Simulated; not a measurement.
## TiPbO₃: moving Pb off its site

TiPbO₃, P4mm, a = 3.839 Å, c = 4.779 Å. The structure is a COD entry; whether it is the stable form wasn't checked. The program: PBE, PAW, 420 eV, Γ-centred 8×8×6 mesh on 5 atoms, Gaussian smearing 0.05 eV; no spin polarisation.

```
Ti Pb O
1.0
     3.83936    0.00000    0.00000
     0.00000    3.83936    0.00000
     0.00000    0.00000    4.77895
Ti Pb O
1 1 3
Direct
  0.50000 0.50000 0.51640
  0.00000 0.00000 0.95751
  0.50000 0.50000 0.15229
  0.50000 0.00000 0.62750
  0.00000 0.50000 0.62750
```

Atom 2 (Pb) moves by x along the unit vector (-0.773, 0.000, -0.635), with its periodic images; all else is held. y is the free energy of the cell over the start, F the force along the path summed over the moved atoms.

```tsv
x (Å)	y (meV)	F (eV/Å)
-0.5000	?	?
-0.3750	217.1	1.00
-0.2500	106.9	0.76
-0.1250	30.2	0.45
0.0000	0.0	0.00
0.1250	40.6	-0.70
0.2500	192.3	-1.81
0.3750	519.4	-3.56
0.4375	779.4	-4.81
0.5000	1127.2	-6.39
```

**Question.** Fit y = c2 x² + c3 x³ + c4 x⁴ to the energies of the other rows, give the force constant, and predict energy and force of the missing row.

**Answer.** Least squares on the rows shown. y = 2085.1 x² + 2869.2 x³ + 3910.7 x⁴. The force constant is 2 c2 = 4.17 eV/Å² (for all images moving together, not for a lone atom). The force −dy/dx at the missing row is 1.89 eV/Å (computed 1.24). With a term in x⁵ added, the coefficient of x² becomes 2206, 6 % more, which shows how far this figure hangs on the form. At x = -0.5000 the fit asked for gives 407.0 meV. The run gave 357.0 meV, so the fit is 50.0 meV too high, 4.4 % of the span of the series, against an rms of 3.1 meV on the fitted rows. The row lies outside the fitted range. With a term in x⁵ added, a fit to the same known rows predicts 342.6 meV, so most of the miss is curvature that the known rows already hold.

Spin–orbit coupling is left out, which can shift energies with elements as heavy as these.

Cost: 10 runs of about 3.8 core-minutes in all, on AMD EPYC 7R43 (Zen 3) (shared hosts).